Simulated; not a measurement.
# AlAs under changes of volume

One of the cells (22.675 Å³/atom); the others are scaled copies at fixed shape and fractional positions:

```
As Al
1.0
     0.00000    2.83040    2.83040
     2.83040    0.00000    2.83040
     2.83040    2.83040    0.00000
As Al
1 1
Direct
  0.75000 0.75000 0.75000
  0.00000 0.00000 0.00000
```

```yaml
Program: an electronic-structure code
Functional: PBE
Dispersion: D3(BJ)
Potentials_or_basis: built-in PAW
Cutoff: "420 eV (not typed: the program's choice for these potentials)"
k_mesh: 8 × 8 × 8
Occupations: fermi-dirac, width 0.05 eV
Spin: no spin polarisation
```

```csv
volume (Å³/atom),energy over the lowest point (meV/atom),pressure (GPa),gap on the mesh (eV)
21.314,22.21,5.4,1.33
21.768,9.83,3.4,1.37
22.221,2.60,1.7,1.41
22.675,0.00,0.2,1.44
23.128,?,?,?
23.582,6.93,-2.5,1.51
24.035,15.67,-3.6,1.54
```

Problem. What does the run at 23.128 Å³/atom give?

Solution. Energy over the lowest point 1.59 meV/atom; pressure -1.2 GPa; gap on the mesh 1.48 eV.

Worked out: A Birch-Murnaghan fit of order 3 (a polynomial in V^(-2/3)) to the other rows has its minimum at 22.72 Å³/atom with B0 = V·E''(V) = 73 GPa and B' = 4.2. It gives 1.58 meV/atom at 23.128 Å³/atom, against the run's 1.59, and -dE/dV = -1.2 GPa, against -1.2. A straight line through the other rows of the gap, of slope 1.74 eV per unit of ln V, gives 1.48 eV, against the run's 1.48.

Energies are extrapolated to zero smearing.

A mesh can miss the band edges. Spin-orbit coupling on As is left out.

Run times: 7 timed runs behind this (PBE+D3(BJ) single point; inputs of 2 atoms) needed 0.82 to 1.3 s of wall time each (median 0.86 s), on 2 threads of Arm Neoverse V2. Launch command: `dft run input.yaml --threads 2 --pin off --max-ram 5120MiB --backend cpu --events-out ev --progress --plain --runs-dir out`. The hosts were shared, so the times are rough. The program was a development build.
